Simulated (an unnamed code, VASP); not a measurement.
## One calculation of Fe3Ge, two programs

File INCAR:

```
SYSTEM = Fe3Ge
  PREC = Accurate
  ENCUT = 520
  EDIFF = 1E-6
  ISMEAR = -1
  SIGMA = 0.05
  LREAL = .False.
  LASPH = .True.
  NELM = 150
  ALGO = Normal
  ISIF = 2
  LWAVE = .False.
  LCHARG = .False.
  ISPIN = 2
  MAGMOM = 0 3 3 3
  LORBIT = 11
  LMAXMIX = 4
  GGA = PS
  NBANDS = 31
```

Contents of KPOINTS:

```
Automatic mesh
0
Gamma
  7 7 7
  0 0 0
```

Contents of POSCAR:

```
Fe3Ge
1.0
    3.6110282322      0.0000000000      0.0000000000
    0.0000000000      3.6110282322      0.0000000000
    0.0000000000      0.0000000000      3.6110282322
Ge Fe
1 3
Direct
    0.0000000000      0.0000000000      0.0000000000
    0.5000000000      0.0000000000      0.5000000000
    0.5000000000      0.5000000000      0.0000000000
    0.0000000000      0.5000000000      0.5000000000
```

The input input.yaml:

```yaml
crystal:
  lattice:
    - [3.6110282322, 0.0, 0.0]
    - [0.0, 3.6110282322, 0.0]
    - [0.0, 0.0, 3.6110282322]
  atoms:
    - { symbol: Ge, position: [0.0, 0.0, 0.0] }
    - { symbol: Fe, position: [0.5, 0.0, 0.5], spin: 3.0 }
    - { symbol: Fe, position: [0.5, 0.5, 0.0], spin: 3.0 }
    - { symbol: Fe, position: [0.0, 0.5, 0.5], spin: 3.0 }
kpoints:
  mp_grid: { grid: [7, 7, 7] }
scf:
  occupations: { method: fermi_dirac, width: 0.05 }
hamiltonian:
  xc: pbesol
  pseudopotentials: { kind: all_electron, lapw: { basis_error: 0.001 } }
magnetization:
  spin_polarized: true
output:
  forces: true
  stress: true
  eigenvalues: true
```

Change from the starting cell: volume scaled by 0.96.

Alike in both runs: task single point; functional PBEsol; k mesh 7 × 7 × 7; occupations fermi-dirac, width 0.05 eV; collinear spin.

|  | VASP | unnamed code |
| --- | --- | --- |
| version | VASP 6.6.1 | unnamed code |
| potentials or method | VASP PAW PBE potentials, release 64 (Ge_d, Fe) | all-electron LAPW, scalar-relativistic |
| plane-wave cutoff (eV) | 520 | see its input |

The unnamed code gave:

```
gap on the k mesh at the Fermi level (eV)                     : none
pressure (GPa)                                                : -4.7
net moment per atom (μB)                                      : 1.57
size of the moment on the site where the two differ most (μB) : 2.16
```

Question: Estimate VASP's values.

Answer: gap on the k mesh at the Fermi level (eV): none; pressure (GPa): -4.6; net moment per atom (μB): 1.57; size of the moment on the site where the two differ most (μB): 2.13.

Site moments also hang on the region over which each program counts them. A gap of «none» marks a metal or a gap that the smearing closes. The unnamed code ran all-electron here, so the differences hold the error of VASP's frozen core and of both bases.

Caveats: the PAW data sets were made with another functional, which shifts forces and pressure a little (VASP).

Cost of the runs:

- unnamed code: 11 s of wall time on 4 threads of an Arm Neoverse V2, started by `dft run input.yaml --threads 4 --pin off --max-ram 12288MiB --backend cpu --events-out ev --progress --plain --runs-dir out`.

Each time is that of a single run on a host shared with other jobs, which can slow it. A run may also have computed things that aren't shown. The unnamed code was a development build.
